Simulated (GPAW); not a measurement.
# InGaN2 (P3m1) in GPAW: a series of runs

Runs on InGaN2. Level: PBEsol. Tasks: relaxation of cell and atoms.

Everything below comes from runs of GPAW 26.7.0. Logs are shortened: lines on timing, memory, paths and dates and some standing lists are left out, and cuts for length are marked. The log counts tension as positive stress, the text compression.

**1. The structure**

The structure is trigonal, space group P3m1 (No. 156). Conventional cell: a = 3.399 Å, b = 3.399 Å, c = 5.552 Å, α = 90.00°, β = 90.00°, γ = 120.00°. In (site symmetry 3m) has 4 N at 2.13 to 2.20 Å as nearest neighbours. Ga (site symmetry 3m) is surrounded by 4 N at 1.94 to 2.05 Å. N (site symmetry 3m) is surrounded by 3 Ga at 2.05 Å and 1 In at 2.20 Å. N (site symmetry 3m) is surrounded by 1 Ga at 1.94 Å and 3 In at 2.13 Å.

The cell comes from a database or a generator and needn't be the stable form of this composition.

**2. Relaxation of cell and atoms, PBEsol**

run.py

```python
from ase import Atoms
from ase.filters import FrechetCellFilter
from ase.io import write
from ase.optimize import BFGS
from gpaw import GPAW, PW, setup_paths

setup_paths.insert(0, '.')

atoms = Atoms(['In', 'Ga', 'N', 'N'],
              cell=[[3.3992882054, 0.0, 0.0],
                    [-1.6996441027, 2.9438699407, 0.0],
                    [0.0, 0.0, 5.551613]],
              scaled_positions=[[0.0, 0.0, 0.998402],
                                [0.6666666667, 0.3333333333, 0.495356],
                                [0.0, 0.0, 0.602224],
                                [0.6666666667, 0.3333333333, 0.145617]],
              pbc=True)

calc = GPAW(mode=PW(800),
            xc='PBEsol',
            kpts={'size': (6, 6, 3), 'gamma': True},
            occupations={'name': 'fermi-dirac', 'width': 0.05},
            nbands=25,
            convergence={'density': 1e-05, 'forces': 0.0001},
            maxiter=150,
            txt='gpaw.txt')
atoms.calc = calc
opt = BFGS(FrechetCellFilter(atoms), trajectory='relax.traj', logfile='-')
done = opt.run(fmax=0.02, steps=60)
calc.write('gs.gpw')
write('result.traj', atoms)
print('Converged:', done)
print('Cell:', atoms.cell.cellpar().round(4))
print('Volume:', round(atoms.get_volume(), 4))
print(atoms.get_scaled_positions().round(5))
```

Potentials or basis: PAW data sets generated in the run's folder for this functional, pw.

Run with:

```bash
$ gpaw-setup -f PBEsol Ga In N
$ OMP_NUM_THREADS=1 python run.py
```

gpaw.txt:

```text
__  _  _
 | _ |_)|_||  |
 |__||  | ||/\| - 26.7.0

Input parameters:
  mode=PW(ecut=800.0),
  convergence={'density': 1e-05, 'forces': 0.0001},
  kpts=MonkhorstPack(size=(6, 6, 3), gamma=True),
  maxiter=150,
  nbands=25,
  occupations=Occupations(name='fermi-dirac', width=0.05),
  xc=XC(name='PBEsol')

Diagonalizing LCAO Hamiltonian
Converting LCAO to pw mode

       In

       N    Ga

            N

Atoms  # Å, Bohr magnetons
|   | symbol |        x |        y |        z |    initial magnetic moments |
|---|--------|----------|----------|----------|-----------------------------|
| 0 |     In | 0.000000 | 0.000000 | 5.542742 | ( 0.0000,  0.0000,  0.0000) |
| 1 |     Ga | 1.699644 | 0.981290 | 2.750025 | ( 0.0000,  0.0000,  0.0000) |
| 2 |      N | 0.000000 | 0.000000 | 3.343315 | ( 0.0000,  0.0000,  0.0000) |
| 3 |      N | 1.699644 | 0.981290 | 0.808409 | ( 0.0000,  0.0000,  0.0000) |

Unit cell  # Å
| periodic |         x |        y |        z |  lengths |     angles |
|----------|-----------|----------|----------|----------|------------|
|      yes |  3.399288 | 0.000000 | 0.000000 | 3.399288 |  90.000000 |
|      yes | -1.699644 | 2.943870 | 0.000000 | 3.399288 |  90.000000 |
|      yes |  0.000000 | 0.000000 | 5.551613 | 5.551613 | 120.000000 |

Number of symmetries: 6
Symmetry operations  # r_c * U_cc + t_c -> r_c
|   | kind |            matrix            |
|---|------|------------------------------|
| 0 |  σ   |  1, 1, 0,  0,-1, 0,  0, 0, 1 |
| 1 |  E   |  1, 0, 0,  0, 1, 0,  0, 0, 1 |
| 2 |  C3  |  0, 1, 0, -1,-1, 0,  0, 0, 1 |
| 3 |  σ   |  0,-1, 0, -1, 0, 0,  0, 0, 1 |
| 4 |  σ   | -1, 0, 0,  1, 1, 0,  0, 0, 1 |
| 5 |  C3  | -1,-1, 0,  1, 0, 0,  0, 0, 1 |
[... 229 lines left out ...]
Forces  # eV/Ang
|        x |        y |        z |
|----------|----------|----------|
| -0.00000 | -0.00000 |  0.01207 |  # In   0
|  0.00000 |  0.00000 |  0.28379 |  # Ga   1
|  0.00000 |  0.00000 |  0.28049 |  # N    2
|  0.00000 | -0.00000 | -0.57642 |  # N    3

Interpolating wave functions to new cell

       In

       N    Ga

            N

Atoms  # Å, Bohr magnetons
|   | symbol |        x |         y |        z |    initial magnetic moments |
|---|--------|----------|-----------|----------|-----------------------------|
| 0 |     In | 0.000000 | -0.000000 | 5.537901 | ( 0.0000,  0.0000,  0.0000) |
| 1 |     Ga | 1.697317 |  0.979947 | 2.751588 | ( 0.0000,  0.0000,  0.0000) |
| 2 |      N | 0.000000 | -0.000000 | 3.344294 | ( 0.0000,  0.0000,  0.0000) |
| 3 |      N | 1.697317 |  0.979947 | 0.799451 | ( 0.0000,  0.0000,  0.0000) |

Unit cell  # Å
| periodic |         x |         y |         z |  lengths |     angles |
|----------|-----------|-----------|-----------|----------|------------|
|      yes |  3.394635 |  0.000000 |  0.000000 | 3.394635 |  90.000000 |
|      yes | -1.697317 |  2.939840 | -0.000000 | 3.394635 |  90.000000 |
|      yes |  0.000000 | -0.000000 |  5.546592 | 5.546592 | 120.000000 |

Number of symmetries: 6
Symmetry operations  # r_c * U_cc + t_c -> r_c
|   | kind |            matrix            |
|---|------|------------------------------|
| 0 |  σ   |  1, 1, 0,  0,-1, 0,  0, 0, 1 |
| 1 |  E   |  1, 0, 0,  0, 1, 0,  0, 0, 1 |
| 2 |  C3  |  0, 1, 0, -1,-1, 0,  0, 0, 1 |
| 3 |  σ   |  0,-1, 0, -1, 0, 0,  0, 0, 1 |
| 4 |  σ   | -1, 0, 0,  1, 1, 0,  0, 0, 1 |
| 5 |  C3  | -1,-1, 0,  1, 0, 0,  0, 0, 1 |

BZ-sampling:
  Number of BZ points: 108
  Number of IBZ points: 17
[... 194 lines left out ...]
|          7 |        -0.294 |     2.000 |
|          8 |         4.945 |     2.000 |
|          9 |         4.945 |     2.000 |
|         10 |         5.845 |     2.000 |
[... 8 lines left out ...]
|         19 |        17.107 |     0.000 |
|         20 |        17.107 |     0.000 |
|        ... |               |           |
|         24 |        21.285 |     0.000 |

Gap: 0.205 eV
Transition (v -> c):
  (s=0, k=0, n=12, [0.00, 0.00, 0.00]) -> (s=0, k=0, n=13, [0.00, 0.00, 0.00])
No difference between direct/indirect transitions

Stress tensor  # eV/Ang^3
|         x |         y |        z |
|-----------|-----------|----------|
|  0.023097 | -0.000000 | 0.000000 |
| -0.000000 |  0.023097 | 0.000000 |
|  0.000000 |  0.000000 | 0.018595 |

Forces  # eV/Ang
|        x |       y |        z |
|----------|---------|----------|
| -0.00000 | 0.00000 |  0.00378 |  # In   0
|  0.00000 | 0.00000 |  0.13091 |  # Ga   1
| -0.00000 | 0.00000 |  0.21420 |  # N    2
| -0.00000 | 0.00000 | -0.34907 |  # N    3

Interpolating wave functions to new cell

       In

       N    Ga

            N

Atoms  # Å, Bohr magnetons
|   | symbol |         x |        y |        z |    initial magnetic moments |
|---|--------|-----------|----------|----------|-----------------------------|
| 0 |     In | -0.000000 | 0.000000 | 5.518841 | ( 0.0000,  0.0000,  0.0000) |
| 1 |     Ga |  1.689857 | 0.975639 | 2.749688 | ( 0.0000,  0.0000,  0.0000) |
| 2 |      N | -0.000000 | 0.000000 | 3.344482 | ( 0.0000,  0.0000,  0.0000) |
| 3 |      N |  1.689857 | 0.975639 | 0.776889 | ( 0.0000,  0.0000,  0.0000) |

Unit cell  # Å
| periodic |         x |        y |         z |  lengths |     angles |
|----------|-----------|----------|-----------|----------|------------|
|      yes |  3.379713 | 0.000000 | -0.000000 | 3.379713 |  90.000000 |
|      yes | -1.689857 | 2.926917 |  0.000000 | 3.379713 |  90.000000 |
|      yes |  0.000000 | 0.000000 |  5.527265 | 5.527265 | 120.000000 |

Number of symmetries: 6
Symmetry operations  # r_c * U_cc + t_c -> r_c
|   | kind |            matrix            |
|---|------|------------------------------|
| 0 |  σ   |  1, 1, 0,  0,-1, 0,  0, 0, 1 |
| 1 |  E   |  1, 0, 0,  0, 1, 0,  0, 0, 1 |
| 2 |  C3  |  0, 1, 0, -1,-1, 0,  0, 0, 1 |
| 3 |  σ   |  0,-1, 0, -1, 0, 0,  0, 0, 1 |
| 4 |  σ   | -1, 0, 0,  1, 1, 0,  0, 0, 1 |
| 5 |  C3  | -1,-1, 0,  1, 0, 0,  0, 0, 1 |

BZ-sampling:
  Number of BZ points: 108
  Number of IBZ points: 17
[... 506 lines left out ...]
            N

Atoms  # Å, Bohr magnetons
|   | symbol |         x |        y |        z |    initial magnetic moments |
|---|--------|-----------|----------|----------|-----------------------------|
| 0 |     In | -0.000000 | 0.000000 | 5.498299 | ( 0.0000,  0.0000,  0.0000) |
| 1 |     Ga |  1.684912 | 0.972784 | 2.735352 | ( 0.0000,  0.0000,  0.0000) |
| 2 |      N | -0.000000 | 0.000000 | 3.335904 | ( 0.0000,  0.0000,  0.0000) |
| 3 |      N |  1.684912 | 0.972784 | 0.776740 | ( 0.0000,  0.0000,  0.0000) |

Unit cell  # Å
| periodic |         x |        y |         z |  lengths |     angles |
|----------|-----------|----------|-----------|----------|------------|
|      yes |  3.369823 | 0.000000 | -0.000000 | 3.369823 |  90.000000 |
|      yes | -1.684912 | 2.918353 |  0.000000 | 3.369823 |  90.000000 |
|      yes | -0.000000 | 0.000000 |  5.507818 | 5.507818 | 120.000000 |

Number of symmetries: 6
Symmetry operations  # r_c * U_cc + t_c -> r_c
|   | kind |            matrix            |
|---|------|------------------------------|
| 0 |  σ   |  1, 1, 0,  0,-1, 0,  0, 0, 1 |
| 1 |  E   |  1, 0, 0,  0, 1, 0,  0, 0, 1 |
| 2 |  C3  |  0, 1, 0, -1,-1, 0,  0, 0, 1 |
| 3 |  σ   |  0,-1, 0, -1, 0, 0,  0, 0, 1 |
| 4 |  σ   | -1, 0, 0,  1, 1, 0,  0, 0, 1 |
| 5 |  C3  | -1,-1, 0,  1, 0, 0,  0, 0, 1 |

BZ-sampling:
  Number of BZ points: 108
  Number of IBZ points: 17
[... 238 lines left out ...]
            N

Atoms  # Å, Bohr magnetons
|   | symbol |         x |        y |        z |    initial magnetic moments |
|---|--------|-----------|----------|----------|-----------------------------|
| 0 |     In | -0.000000 | 0.000000 | 5.496669 | ( 0.0000,  0.0000,  0.0000) |
| 1 |     Ga |  1.684671 | 0.972645 | 2.734225 | ( 0.0000,  0.0000,  0.0000) |
| 2 |      N | -0.000000 | 0.000000 | 3.334120 | ( 0.0000,  0.0000,  0.0000) |
| 3 |      N |  1.684671 | 0.972645 | 0.778568 | ( 0.0000,  0.0000,  0.0000) |

Unit cell  # Å
| periodic |         x |         y |         z |  lengths |     angles |
|----------|-----------|-----------|-----------|----------|------------|
|      yes |  3.369342 | -0.000000 | -0.000000 | 3.369342 |  90.000000 |
|      yes | -1.684671 |  2.917936 |  0.000000 | 3.369342 |  90.000000 |
|      yes | -0.000000 |  0.000000 |  5.506605 | 5.506605 | 120.000000 |

Number of symmetries: 6
Symmetry operations  # r_c * U_cc + t_c -> r_c
|   | kind |            matrix            |
|---|------|------------------------------|
| 0 |  σ   |  1, 1, 0,  0,-1, 0,  0, 0, 1 |
| 1 |  E   |  1, 0, 0,  0, 1, 0,  0, 0, 1 |
| 2 |  C3  |  0, 1, 0, -1,-1, 0,  0, 0, 1 |
| 3 |  σ   |  0,-1, 0, -1, 0, 0,  0, 0, 1 |
| 4 |  σ   | -1, 0, 0,  1, 1, 0,  0, 0, 1 |
| 5 |  C3  | -1,-1, 0,  1, 0, 0,  0, 0, 1 |

BZ-sampling:
  Number of BZ points: 108
  Number of IBZ points: 17
[... 237 lines left out ...]
            N

Atoms  # Å, Bohr magnetons
|   | symbol |         x |        y |        z |    initial magnetic moments |
|---|--------|-----------|----------|----------|-----------------------------|
| 0 |     In | -0.000000 | 0.000000 | 5.496142 | ( 0.0000,  0.0000,  0.0000) |
| 1 |     Ga |  1.684569 | 0.972586 | 2.734573 | ( 0.0000,  0.0000,  0.0000) |
| 2 |      N | -0.000000 | 0.000000 | 3.332811 | ( 0.0000,  0.0000,  0.0000) |
| 3 |      N |  1.684569 | 0.972586 | 0.779861 | ( 0.0000,  0.0000,  0.0000) |

Unit cell  # Å
| periodic |         x |         y |        z |  lengths |     angles |
|----------|-----------|-----------|----------|----------|------------|
|      yes |  3.369138 | -0.000000 | 0.000000 | 3.369138 |  90.000000 |
|      yes | -1.684569 |  2.917759 | 0.000000 | 3.369138 |  90.000000 |
|      yes | -0.000000 |  0.000000 | 5.506514 | 5.506514 | 120.000000 |

Number of symmetries: 6
Symmetry operations  # r_c * U_cc + t_c -> r_c
|   | kind |            matrix            |
|---|------|------------------------------|
| 0 |  σ   |  1, 1, 0,  0,-1, 0,  0, 0, 1 |
| 1 |  E   |  1, 0, 0,  0, 1, 0,  0, 0, 1 |
| 2 |  C3  |  0, 1, 0, -1,-1, 0,  0, 0, 1 |
| 3 |  σ   |  0,-1, 0, -1, 0, 0,  0, 0, 1 |
| 4 |  σ   | -1, 0, 0,  1, 1, 0,  0, 0, 1 |
| 5 |  C3  | -1,-1, 0,  1, 0, 0,  0, 0, 1 |

BZ-sampling:
  Number of BZ points: 108
  Number of IBZ points: 17
[... 482 lines left out ...]
Stress tensor  # eV/Ang^3
|        x |         y |         z |
|----------|-----------|-----------|
| 0.000448 |  0.000000 |  0.000000 |
| 0.000000 |  0.000448 | -0.000000 |
| 0.000000 | -0.000000 | -0.000574 |

Forces  # eV/Ang
|        x |        y |        z |
|----------|----------|----------|
|  0.00000 |  0.00000 | -0.00155 |  # In   0
| -0.00000 |  0.00000 |  0.01252 |  # Ga   1
|  0.00000 |  0.00000 | -0.00234 |  # N    2
|  0.00000 | -0.00000 | -0.00831 |  # N    3

# Writing to gs.gpw (mode='')
```

Run time: 2.4 min. Hardware: 1 thread of Intel Xeon Platinum 8488C (Sapphire Rapids), shared host; peak memory 0.23 GiB.

What came out:

| Item | Value |
| --- | --- |
| Free energy | -24.6848 eV |
| Relaxed volume | 13.53 Å³/atom |
| Relaxed cell | a = 3.369 Å, b = 3.369 Å, c = 5.507 Å, α = 90.00°, β = 90.00°, γ = 120.00° |
| Space group after relaxing (to 0.05 Å) | P3m1 (No. 156) |
| Energy gained by relaxing | 6.0 meV/atom |
| Ionic steps | 8 |
| Pressure after relaxing | 0.0 GPa |
| Largest force after relaxing | 0.013 eV/Å |
| Band gap on the k mesh | 0.29 eV, direct |

Forces in eV/Å, atoms in the order of the input:
```
In   0.000  0.000 -0.002
Ga   0.000  0.000  0.013
N    0.000  0.000 -0.002
N    0.000  0.000 -0.008
```

Stress tensor (GPa, compression positive):
```
-0.07  0.00  0.00
 0.00 -0.07  0.00
 0.00  0.00  0.09
```

Step by step:
```tsv
step	energy change (eV)	largest force (eV/Å)	pressure (GPa)	volume (Å³)
1	0.0000	0.5764	-3.92	55.56
2	-0.0098	0.3491	-3.46	55.35
3	-0.0219	0.1590	-1.65	54.68
4	-0.0232	0.1711	-1.11	54.49
5	-0.0239	0.0744	-0.13	54.17
6	-0.0240	0.0412	-0.05	54.14
7	-0.0240	0.0297	-0.03	54.13
8	-0.0240	0.0125	-0.02	54.12
```

Final structure:
```
CELL_PARAMETERS angstrom
3.36883 0.00000 0.00000
-1.68442 2.91749 0.00000
0.00000 0.00000 5.50660
ATOMIC_POSITIONS crystal
In 0.00000 0.00000 0.99806
Ga 0.66667 0.33333 0.49674
N 0.00000 0.00000 0.60510
N 0.66667 0.33333 0.14170
```

Caveat: the data sets keep Ga 3d, Li 1s and Be 1s frozen, and some such compounds lay over 1.5 % in volume off other programs; the real-space grid changes only in steps as the cell moves; spin-orbit coupling is left out, which moves the levels of the heavy elements.

**3. Relaxation of cell and atoms, PBEsol, target pressure 2 GPa, at which the enthalpy is minimised**

run.py: that of step 2 with these lines changed.

```diff
@@ -4,2 +4,3 @@
 from ase.optimize import BFGS
+from ase.units import GPa
 from gpaw import GPAW, PW, setup_paths
@@ -27,3 +28,3 @@
 atoms.calc = calc
-opt = BFGS(FrechetCellFilter(atoms), trajectory='relax.traj', logfile='-')
+opt = BFGS(FrechetCellFilter(atoms, scalar_pressure=2 * GPa), trajectory='relax.traj', logfile='-')
 done = opt.run(fmax=0.02, steps=60)
```

Potentials or basis: PAW data sets generated in the run's folder for this functional, pw.

Run with:

```bash
$ gpaw-setup -f PBEsol Ga In N
$ OMP_NUM_THREADS=1 python run.py
```

It took 2.1 min on 1 thread of Intel Xeon Platinum 8488C (Sapphire Rapids), shared host; peak memory 0.24 GiB.

It converged, with:

| Quantity | Value |
| --- | --- |
| Free energy | -24.6789 eV |
| Relaxed volume | 13.37 Å³/atom |
| Relaxed cell | a = 3.355 Å, b = 3.355 Å, c = 5.485 Å, α = 90.00°, β = 90.00°, γ = 120.00° |
| Space group after relaxing (to 0.05 Å) | P3m1 (No. 156) |
| Energy change on relaxing (the enthalpy is what falls) | -4.6 meV/atom |
| Ionic steps | 7 |
| Pressure after relaxing | 2.0 GPa |
| Band gap on the k mesh | 0.33 eV, direct |

Stress tensor (GPa, compression positive):
```
1.92 0.00 0.00
0.00 1.92 0.00
0.00 0.00 2.11
```

Step by step:
```csv
step,energy change (eV),largest force (eV/Å),pressure (GPa),volume (Å³)
1,0.0000,0.5764,-3.92,55.56
2,-0.0118,0.3504,-3.18,55.25
3,-0.0213,0.2872,0.31,54.01
4,-0.0207,0.2455,0.92,53.82
5,-0.0181,0.0527,2.00,53.48
6,-0.0183,0.0393,1.97,53.49
7,-0.0182,0.0016,1.98,53.48
```

Final structure:
```
CELL_PARAMETERS angstrom
3.35514 0.00000 0.00000
-1.67757 2.90564 0.00000
0.00000 0.00000 5.48536
ATOMIC_POSITIONS crystal
In 0.00000 0.00000 0.99777
Ga 0.66667 0.33333 0.49704
N 0.00000 0.00000 0.60502
N 0.66667 0.33333 0.14178
```

Levels at points of the mesh, in eV from the valence-band top:
```csv
k point,band 10,band 11,band 12,band 13,band 14,band 15,band 16,band 17
"(0.00, 0.00, 0.00)",-1.30,-0.31,0.00,0.00,0.33,3.24,7.51,8.95
"(0.50, 0.50, 0.00)",-3.98,-2.76,-2.22,-0.97,3.92,4.91,5.13,7.41
```

Caveat: the data sets keep Ga 3d, Li 1s and Be 1s frozen, and some such compounds lay over 1.5 % in volume off other programs; the real-space grid changes only in steps as the cell moves; spin-orbit coupling is left out, which moves the levels of the heavy elements.
